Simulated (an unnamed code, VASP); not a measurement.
**One calculation of Fe, two programs**

```
Fe
1.0
     2.41782    0.00000    0.00000
    -1.20891    2.09389    0.00000
     0.00000    0.00000    3.81615
Fe
2
Direct
  0.33333 0.66667 0.25000
  0.66667 0.33333 0.75000
```

Change from the starting cell: volume scaled by 0.98, crystal datasets.

Alike in both runs: task electric field gradients; functional PBEsol; k mesh 17 × 17 × 10; occupations fermi-dirac, width 0.08 eV; no spin polarisation.

```csv
,VASP,unnamed code
version,VASP 6.6.1,unnamed code
potentials or method,"VASP PAW PBE potentials, release 64 (Fe), cutoff 520 eV","all-electron PAW with datasets made for the crystal, scalar-relativistic"
```

VASP gave:

| Item | Value |
| --- | --- |
| pressure (GPa) | 5.0 |
| largest component of the traceless stress (GPa) | 0.70 |
| Vzz of the field gradient on the site that differs most (V/Å²) | -8.5 |

**Question.** Which values does the unnamed code return?

**Answer.** Pressure (GPa): 5.4; largest component of the traceless stress (GPa): 0.80; Vzz of the field gradient on the site that differs most (V/Å²): -4.7.

The unnamed code ran all-electron here, so the differences hold the error of VASP's frozen core and of both bases. The unnamed code warned: «printed_levels_off».

Caveats: the PAW data sets were made with another functional, which shifts forces and pressure a little (VASP); the run has no spin polarisation. Spin polarisation is off, so any magnetic state and its effect on volume and gap are missing.

Run times:

|  | VASP | unnamed code |
| --- | --- | --- |
| wall time | not given | 18 s |
| run on | 1 core | 1 thread |
| processor | Intel Xeon Platinum 8124M (Skylake/Cascade Lake) | Intel Xeon 6975P-C (Granite Rapids) |
| launch command | `mpirun -np 1 vasp_std > vasp.out` | `dft run input.yaml --threads 1 --pin off --max-ram 3072MiB --backend cpu --events-out ev --progress --plain --runs-dir out` |

Each time is that of a single run on a host shared with other jobs, which can slow it. A time includes anything else that the run computed. The unnamed code was a development build.
